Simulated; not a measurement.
Ga$_{2}$Os: settings compared

Run with:

```bash
dft run input.yaml --threads 1 --pin off --max-ram 2560MiB --backend cpu --events-out ev --progress --plain --runs-dir out
```

Input:

```yaml
crystal:
  lattice:
    - [0.0, 4.806418, 0.0]
    - [0.0, -2.403209, 4.434783]
    - [4.178745, 2.403209, 0.0]
  atoms:
    - { symbol: Os, position: [0.0, 0.0, 0.0] }
    - { symbol: Os, position: [0.25, 0.5, 0.5] }
    - { symbol: Ga, position: [0.67, 0.0, 0.66] }
    - { symbol: Ga, position: [0.33, 0.0, 0.34] }
    - { symbol: Ga, position: [0.58, 0.5, 0.84] }
    - { symbol: Ga, position: [0.92, 0.5, 0.16] }
  symmetry: { tolerance: 0.0003 }
kpoints:
  mp_grid: { grid: [5, 5, 5], shift: [0, 0, 0] }
magnetization:
  spin_polarized: false
scf:
  occupations: { method: fermi_dirac }
hamiltonian:
  pseudopotentials: { kind: paw }
  xc: pbe
basis:
  ecutwfc: 420
output:
  forces: true
  stress: true
  eigenvalues: true
  write_density: true
  write_potential: true
  elf: true
  volumetric_format: npy
relax:
  max_steps: 40
  cell: {}
```

Origin of the cell: a database entry, scaled a little.

The smearing width isn't typed, so it takes its default of 0.1 eV.

Output of this run (shortened):

```
SCF iter   1: F=—  HF=-37902.012149 eV  Δρ=2.77e-3  dr2=2.52e-3  defer=4
SCF iter   2: F=—  HF=-37902.014636 eV  Δρ=1.59e-3  dr2=7.13e-4  defer=7
SCF iter   3: F=—  HF=-37902.015481 eV  Δρ=2.76e-4  dr2=3.43e-5  defer=7
SCF iter   4: F=—  HF=-37902.015456 eV  Δρ=1.02e-4  dr2=4.04e-6  defer=7
SCF iter   5: F=—  HF=-37902.015457 eV  Δρ=3.07e-5  dr2=2.96e-7  defer=7
SCF iter   6: F=-37902.015457 eV  HF=-37902.015457 eV  Δρ=3.65e-6  dr2=6.58e-9
relax step   1: F+E_penalty+E_count = -37902.015457 eV  Δ(F+E_penalty+E_count) = +0.000e0 eV  max|allowed force component| = 1.217e-1 eV/Å  Δτ_max = 0.0000 Å  P = -3.451 GPa  Ω = 89.072 Å³  ( […]
relax step   2: F+E_penalty+E_count = -37902.034428 eV  Δ(F+E_penalty+E_count) = -1.897e-2 eV  max|allowed force component| = 4.805e-2 eV/Å  Δτ_max = 0.0146 Å  P = +2.304 GPa  Ω = 86.238 Å³ […]
relax step   3: F+E_penalty+E_count = -37902.042281 eV  Δ(F+E_penalty+E_count) = -7.854e-3 eV  max|allowed force component| = 3.788e-2 eV/Å  Δτ_max = 0.0000 Å  P = +0.041 GPa  Ω = 87.303 Å³ […]
relax step   4: F+E_penalty+E_count = -37902.042895 eV  Δ(F+E_penalty+E_count) = -6.135e-4 eV  max|allowed force component| = 1.031e-3 eV/Å  Δτ_max = 0.0056 Å  P = +0.002 GPa  Ω = 87.330 Å³ […]
relax step   5: F+E_penalty+E_count = -37902.041983 eV  Δ(F+E_penalty+E_count) = +9.113e-4 eV  max|allowed force component| = 1.013e-3 eV/Å  Δτ_max = 0.0000 Å  P = +0.007 GPa  Ω = 87.330 Å³  stress off target by 4.22e-2 GPa […]
SCF 5 converged in 6 iterations: F = -37902.041983 eV  dr2 = 7.58e-13
basis re-selected at this cell: Δ(F+E_penalty+E_count) = +9.113e-4 eV, ΔP = +0.005 GPa vs the last step (what re-selecting the basis moved, of the pressure what is left beyond the Pulay corre […]
SCF converged after 6 iterations
Free energy (F): -37902.041983 eV
Harris-Foulkes:  -37902.041983 eV  (|F-HF|=2.18e-11)
Internal energy: -37902.038805 eV  (E = F + TS)
E sigma→0 (E₀):  -37902.040394 eV
Entropy (-TS):   -0.003178 eV (-0.530 meV/atom)
Fermi energy:    17.132647 eV
--- Per-component energies (eV) ---
  E_band       = -163.564443
  E_kinetic    = 1597.682918
  E_local      = -8122.816263  (includes V_loc(G=0)·N_el)
  E_nonlocal   = 1694.279768
  E_hartree    = 3769.291412
  E_xc         = -813.146466
  E_vxc        = -804.814698  (∫ρ·V_xc dr)
  E_paw        = -25980.499287  (= ΣΔE_a)
  E_vpaw       = -2066.478465  (= ΣTr[D̂ρ^β])
  E_aug_tail   = -0.000586  (compensation charges beyond the density's cutoff)
  E_ewald      = -10046.830303
  E_smearing   = -0.003178  (= −TS)
  Σ components = -37902.041983   (vs F -37902.041983, Δ=0.00e0)
--- Forces (eV/Å), atoms counted from 1 ---
  atom   1  Os    -0.000000     0.000000     0.000000
  atom   2  Os     0.000000    -0.000000    -0.000000
  atom   3  Ga    -0.001013    -0.000000    -0.000000
  atom   4  Ga     0.001013    -0.000000    -0.000000
  atom   5  Ga     0.001013     0.000000     0.000000
  atom   6  Ga    -0.001013     0.000000     0.000000
  max |Σ_I F_I| component: 0.00e0 eV/Å
--- Stress (GPa, compression-positive) ---
       -0.004815      -0.000000       0.000000
       -0.000000       0.042247      -0.000000
        0.000000      -0.000000      -0.016788
  P = ⅓ Tr σ = 0.0069 GPa (0.069 kbar)
--- Relaxed structure (4 steps of the walk, 4 accepted, 1 SCFs on fresh bases) ---
  F+E_penalty+E_count = -37902.041983 eV   max|allowed force component| = 1.013e-3 eV/Å   (the final SCF, on the basis selected at the relaxed cell)
  cell:  # Å, volume = 87.3300 Å³
    - [0.0, 4.771684, -4.611e-18]
    - [0.0, -2.385842, 4.390184]
    - [4.168782, 2.385842, -2.305e-18]
  atoms:
    - { symbol: Os, position: [0.0, 0.0, 0.0] }
    - { symbol: Os, position: [0.25, 0.5, 0.500000] }
    - { symbol: Ga, position: [0.667585, 0.0, 0.664831] }
    - { symbol: Ga, position: [0.332415, 0.0, 0.335169] }
    - { symbol: Ga, position: [0.582415, 0.5, 0.835169] }
    - { symbol: Ga, position: [0.917585, 0.5, 0.164831] }
```

The same input was run again with these changes:

1. `scf.mixing.preconditioner` default → resta
2. `hamiltonian.xc` pbe → rpbe
3. `kpoints.mp_grid.shift` [0, 0, 0] → [0.5, 0.5, 0.5]; `hamiltonian.dispersion` default → d3bjatm
4. `scf.NELM` default → 60; `scf.max_iter` default → 75

```tsv
run	end	SCF iterations	volume (Å³/atom)	max force component (eV/Å)	moment (μB)	ΔE(σ→0) (meV/atom)
base	converged	30	14.56	0.001	–	0
1	converged	28	14.56	0.001	–	0.00
2	converged	32	14.84	0.000	–	–
3	converged	55	14.20	0.004	–	–
4	input refused	0	–	–	–	–
```

Energies are compared only where functional, datasets, charge and starting cell are the same.

Caveats of the base run: no spin-orbit coupling, though heavy elements are present; the relaxation held the start's symmetry, so the end may be a saddle point.

Run 2: forces of this functional can be a tenth off on datasets made under PBE.
Run 3: the k mesh keeps only part of the crystal's symmetry.

Time of the base run: 37 s on 1 thread of Arm Neoverse V2, on a shared host, peak memory 0.42 GiB, from the program's own first density.
